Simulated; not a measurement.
## CaIn: strain energy, fitted

CaIn, Pm-3m, a = 3.862 Å. The structure is a Materials Project entry; whether it is the stable form wasn't checked. The program: PBE, PAW, 420 eV, Γ-centred 12×12×12 mesh on 2 atoms, Gaussian smearing 0.10 eV; no spin polarisation. Series: biaxial strain in the a-b plane, c and atoms relaxed; x is the strain in per cent. y is the free energy over the unstrained cell, V0 = 28.811 Å³/atom.

| x (%) | y (meV/atom) |
| --- | --- |
| -6.0 | 19.24 |
| -4.0 | 7.49 |
| -2.0 | 1.64 |
| 0.0 | 0.00 |
| 2.0 | ? |
| 4.0 | 11.01 |
| 6.0 | 25.49 |

Task: Fit y = c2 x² + c3 x³ to the other rows, turn c2 into a modulus, and predict the missing energy.

Result: Least squares on the rows shown. y = 0.61325 x² + 0.015574 x³. In eV per unit strain² c2 is 6.132; M is the biaxial modulus (E = M V0 ε²): 6.132 × 160.2 / (28.811) = 34 GPa. With a term in x⁴ added, the coefficient of x² becomes 0.5341, 13 % less, which shows how far this figure hangs on the form. At x = 2.0 the fit asked for gives 2.58 meV/atom. The run gave 2.65 meV/atom, so the fit is 0.07 meV/atom too low, within the rms miss on the fitted rows (0.71 meV/atom).

Wall-clock times with 2 atoms in the input, where recorded: PBE single point, 4.6 s; PBE cell relaxation (6 runs), 52 to 68 s each. They ran on one thread (processor not recorded). The times give a sense of scale, and aren't a controlled comparison. The program was a development build.
